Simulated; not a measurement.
# YC2: computed properties

These are results of DFT PBE, scalar-relativistic, plane waves, PAW, not measurements.

Settings: cutoff 420 eV, Γ-centred mesh 16×16×16 on the computed 3-atom cell, Gaussian smearing of 0.10 eV; no spin polarisation.

The structure is relaxed at this level of theory with its symmetry kept. Whether it is the stable form of this composition wasn't checked.

```
CELL_PARAMETERS angstrom
-1.83844 1.83844 3.09703
1.83844 -1.83844 3.09703
1.83844 1.83844 -3.09703
ATOMIC_POSITIONS crystal
Y 0.00000 0.00000 0.00000
C 0.39504 0.39504 0.00000
C 0.60496 0.60496 0.00000
```

- Space group: I4/mmm (No. 139)
- Volume per atom: 94.2 bohr³
- Formation energy from the elements' standard states (uncorrected): -0.212 eV/atom
- Kohn–Sham band gap: none (metal)
- Density of states at the Fermi level: 0.77 states/eV per cell
- Löwdin character within 0.5 eV of the Fermi level: Y 4d 55 %, C 2p 40 %

Time and hardware: 3 timed runs behind this (inputs of 2 to 4 atoms) took 2.5 to 34 s of wall time each, on one thread of Intel Xeon 6975P-C (Granite Rapids), where recorded. Of these: PBE single point, 34 s. Some hosts were shared, and the program was a development build.
